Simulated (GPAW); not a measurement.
A run of GPAW 26.7.0 is set up as follows.

run.py

```python
from ase.dft.bandgap import bandgap
from ase.io import read, write
from ase.units import GPa
from gpaw import GPAW, PW

atoms = read('POSCAR')
atoms.set_initial_magnetic_moments([7.0, 0.0])

calc = GPAW(mode=PW(800),
            xc='PBE',
            kpts={'size': (8, 8, 8), 'gamma': True},
            occupations={'name': 'fermi-dirac', 'width': 0.05},
            nbands=25,
            convergence={'density': 1e-05, 'energy': 1e-05},
            maxiter=150,
            txt='gpaw.txt')
atoms.calc = calc
energy = atoms.get_potential_energy()
forces = atoms.get_forces()
stress = atoms.get_stress()
calc.write('gs.gpw')
write('result.traj', atoms)
print(f'Energy: {energy:.6f} eV')
print('Forces (eV/A):')
print(forces.round(4))
print('Stress (GPa):', (stress / GPa).round(3))
print('Moments:', calc.get_magnetic_moments().round(3))
print('Fermi level:', round(calc.get_fermi_level(), 4), 'eV')
print(f'Gap: {bandgap(calc)[0]:.4f} eV, direct: {bandgap(calc, direct=True)[0]:.4f} eV')
```

The input POSCAR:

```
EuS
1.0
    0.0000000000      2.9785000000      2.9785000000
    2.9785000000      0.0000000000      2.9785000000
    2.9785000000      2.9785000000      0.0000000000
Eu S
1 1
Direct
    0.0063140000      0.0007660000      0.0036810000
    0.5093810000      0.4883540000      0.5050720000
```

Potentials or basis: GPAW PAW data sets (gpaw-data 1.2.1), pw.

Run with:

```bash
$ OMP_NUM_THREADS=1 python run.py
```

(1) Predict the largest force.

(2) Predict the site moments.

(3) Predict the net moment.

(4) Predict the band gap on the k mesh.

## Answers

(1) 0.132 eV/Å.

(2) Eu +6.61; S -0.06 μB.

(3) 6.98 μB per cell.

(4) none (metal or under the smearing width).

Caveat: one-centre terms of the f shell are cut off; spin-orbit coupling is left out, which moves the levels of the heavy elements; a cell with one magnetic atom can't hold antiferromagnetic order, which such compounds often take; without U or exact exchange the f levels are misplaced, which can close gaps and shift moments and volumes.

Cost: the PBE single point behind this (2 atoms in its input) took 18 min on one thread of Arm Neoverse V1. The host was shared with other jobs, which can slow a run.
